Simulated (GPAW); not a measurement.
The system is TlI.

```xyz
2
Lattice="4.1980 0.0000 0.0000 0.0000 4.1980 0.0000 0.0000 0.0000 4.1980" Properties=species:S:1:pos:R:3 pbc="T T T"
Tl    0.0000    0.0000    0.0000
I     2.0990    2.0990    2.0990
```

Program: GPAW 26.7.0. Alike in all runs: cell as given; k mesh 6 × 6 × 6; cutoff (eV) 600; smearing fermi-dirac 0.05 eV.

Order these runs on this cell by their band gap on the k mesh, lowest first.
A. level TB-mBJ; potentials or basis GPAW PAW data sets for LDA (gpaw-data 1.2.1), pw; spin off
B. level PBEsol; potentials or basis PAW data sets generated in the run's folder for this functional, pw; spin off; band path GXMGRX,MR; band points 60
C. level PBEsol; potentials or basis PAW data sets generated in the run's folder for this functional, pw; spin SOC, no magnetisation; band path GXMGRX,MR; band points 60; spin axis theta (degrees) 90; spin axis phi (degrees) 45; soc after scf second variation

C (0.44 eV), B (1.49 eV), A (2.25 eV).

Caveats: spin-orbit coupling is left out, which as a rule narrows the gap of such compounds by several tenths of an eV (some runs); spin-orbit coupling was added after a scalar SCF, so levels and gaps hold it while energy, forces, pressure and moments don't (some runs); this program's spin-orbit splittings come out too wide for heavy elements (some runs); a model potential gives levels but no total energy (some runs).

A k mesh can miss the band edges.

Wall times with 2 atoms in the input: TB-mBJ single point, 40 s on one thread of Arm Neoverse V2; PBEsol band structure (2 runs), 59 s each on one thread of Arm Neoverse V1. This isn't a like-for-like benchmark. The hosts were shared with other jobs, which can slow a run.
